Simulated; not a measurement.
## Band structure of TaAl3

```yaml
crystal:
  lattice:
    - [-1.91710, 1.91710, 4.25130]
    - [1.91710, -1.91710, 4.25130]
    - [1.91710, 1.91710, -4.25130]
  atoms:
    - { symbol: Ta, position: [0.00000, 0.00000, 0.00000] }
    - { symbol: Al, position: [0.50000, 0.50000, 0.00000] }
    - { symbol: Al, position: [0.75000, 0.25000, 0.50000] }
    - { symbol: Al, position: [0.25000, 0.75000, 0.50000] }
```

Atoms are numbered in the order listed.

Structure from Materials Project entry mp-869 (possibly hypothetical), not relaxed further.

No spin–orbit coupling, which matters for the heavy atoms here.

Method: DFT, r2SCAN, all-electron LAPW, scalar-relativistic.

Settings: a Γ-centred 12×12×12 k mesh, Fermi–Dirac smearing of 0.08 eV, basis error target 1 meV/atom, no spin polarisation.

Points in fractions of the reciprocal vectors of this cell: Γ (0, 0, 0), X (0, 0, 0.5), P (0.25, 0.25, 0.25), N (0, 0.5, 0), M (0.5, 0.5, -0.5), S (0.301, 0.699, -0.301), S0 (-0.301, 0.301, 0.301). The path joins them by straight lines in the order Γ–X–P–N–Γ–M–S–S0–Γ; legs that retrace an earlier one aren't tabulated. Energies are in eV from the Fermi level.

Question: List the levels at N between -8 and 4 eV.

Answer: -5.15, -3.48, -2.46, -1.39, -0.37, 1.65, 1.93, 2.69, 3.30.

Question: List the levels at Γ between -8 and 4 eV.

Answer: -4.15, -3.27, -2.97, -2.44 (×2), 0.11, 1.29 (×2), 1.94, 2.13.

Question: List the levels at S0 between -8 and 4 eV.

Answer: -7.70, -7.16, -2.40, -1.92, -1.54, -0.27, 1.49, 1.96, 2.95, 3.13, 3.95.

Question: What is the band gap?

Answer: None at this level of theory (metallic, semimetallic, or a small gap that the functional closes).

Time and hardware: the run behind this (4 atoms in its input) took 1.9 min of wall time on one thread (processor not recorded). Command: `dft run input.yaml --threads 1 --pin off --max-ram 4096MiB --backend cpu --events-out ev --progress --plain --runs-dir out`. The program was a development build.
